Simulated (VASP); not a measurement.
Input of a VASP 6.6.1 run:

File INCAR:

```
PREC = Accurate
ENCUT = 520
EDIFF = 1E-6
ISMEAR = 0
SIGMA = 0.01
LREAL = F
LASPH = T
NELM = 60
ALGO = Fast
ISIF = 2
LWAVE = F
LCHARG = T
GGA = PE
LELF = T
LVHAR = T
NBANDS = 16
```

File KPOINTS:

```
Automatic mesh
0
Gamma
  3 3 3
```

File POSCAR:

```
AgI
1.0
    0.0000000000      2.9285000000      2.9285000000
    2.9285000000      0.0000000000      2.9285000000
    2.9285000000      2.9285000000      0.0000000000
Ag I
1 1
Direct
    0.5000000000      0.5000000000      0.5000000000
    0.0000000000      0.0000000000      0.0000000000
```

Potentials or basis: VASP PAW PBE potentials, release 64 (Ag, I).

The run is started by

```bash
$ cat potpaw_PBE.64/Ag/POTCAR potpaw_PBE.64/I/POTCAR > POTCAR
$ mpirun -np 1 vasp_std > vasp.out
```

Question: Estimate the band gap on the k mesh.

Answer: 1.58 eV, indirect (least direct gap 2.87 eV).

Question: Predict the pressure.

Answer: 9.5 GPa.

Caveat: the k mesh is coarse (spacing up to 0.62 Å⁻¹), so the values aren't converged; spin-orbit coupling is left out, which moves the levels of the heavy elements; an odd mesh through Γ misses points on the zone boundary, where band edges often lie.

Time and hardware: the PBE single point behind this (2 atoms in its input) took 4 s of wall time on one MPI rank of Intel Xeon 6975P-C (Granite Rapids). The host was shared with other jobs.
